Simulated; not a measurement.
# Cu3Pd (Pm-3m): equation of state

How stiff is Cu3Pd in PBEsol, and what volume does it want? The cell is scaled to several volumes.

Everything below comes from runs of the program. Logs are shortened: lines on timing, memory, paths and dates and some standing lists are left out, and cuts for length are marked.

## (1) The structure

The structure is cubic, space group Pm-3m (No. 221). The conventional cell has a = 3.690 Å, b = 3.690 Å, c = 3.690 Å, α = 90.00°, β = 90.00°, γ = 90.00°. Around Pd (site symmetry m-3m) lie 12 Cu at 2.61 Å. Around Cu (site symmetry 4/mmm) lie 4 Pd at 2.61 Å and 8 Cu at 2.61 Å.

## (2) Equation of state, PBEsol

Potentials or basis: all-electron LAPW, scalar-relativistic.

This step only gathers the single runs of the series.

What came out:

```yaml
Equilibrium_volume: 12.21 Å³/atom
Bulk_modulus: 177 GPa
Pressure_derivative_of_the_bulk_modulus: 5.1
```

Energy against volume, from the lowest point:
| volume (Å³/atom) | energy (meV/atom) |
| --- | --- |
| 11.807 | 7.48 |
| 12.058 | 0.65 |
| 12.310 | 0.00 |
| 12.561 | 4.79 |
| 12.812 | 14.39 |
| 13.063 | 28.21 |
| 13.315 | 45.76 |

The PBEsol equation of state behind this (4 atoms in its input) took 86 s of wall time on 2 threads of Arm Neoverse V2. The host was shared, so the time is rough. The program was a development build.
